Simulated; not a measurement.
Crystal: SrGeO3.

```
CELL_PARAMETERS angstrom
3.85681 0.00000 0.00000
0.00000 3.85681 0.00000
0.00000 0.00000 3.85681
ATOMIC_POSITIONS crystal
Sr 0.00000 0.00000 0.00000
Ge 0.50000 0.50000 0.50000
O 0.00000 0.50000 0.50000
O 0.50000 0.00000 0.50000
O 0.50000 0.50000 0.00000
```

The cell comes from a database or a generator and needn't be the stable form of this composition.

Base run:

| Quantity | Value |
| --- | --- |
| Program | unnamed code |
| Functional | LDA |
| Potentials or basis | built-in PAW |
| Cutoff | 420 eV (not typed: the program's choice for these potentials) |
| k mesh | 7 × 7 × 7 |
| Occupations | gaussian, width 0.1 eV |
| Spin | no spin polarisation |

Its results: band gap on the k mesh none (metal or under the smearing width); pressure -12.1 GPa.

**Question.** The run is repeated on the same cell with these changes: functional from LDA to PBE; occupations from gaussian, width 0.1 eV to gaussian, width 0.02 eV. What comes out?

**Answer.** Band gap on the k mesh none (metal or under the smearing width); pressure -0.2 GPa.

Caveats: the PAW data sets come from PBE, with cores solved anew for the run's functional, which leaves a small shift of forces and pressure (some runs).

Wall times with 5 atoms in the input: LDA single point, 0.98 s; PBE single point, 0.98 s. They ran on 2 threads of Arm Neoverse V2. Launch command: `dft run input.yaml --threads 2 --pin off --max-ram 5632MiB --backend cpu --events-out ev --progress --plain --runs-dir out`. This isn't a like-for-like benchmark. The hosts were shared, so the times are rough. The program was a development build.
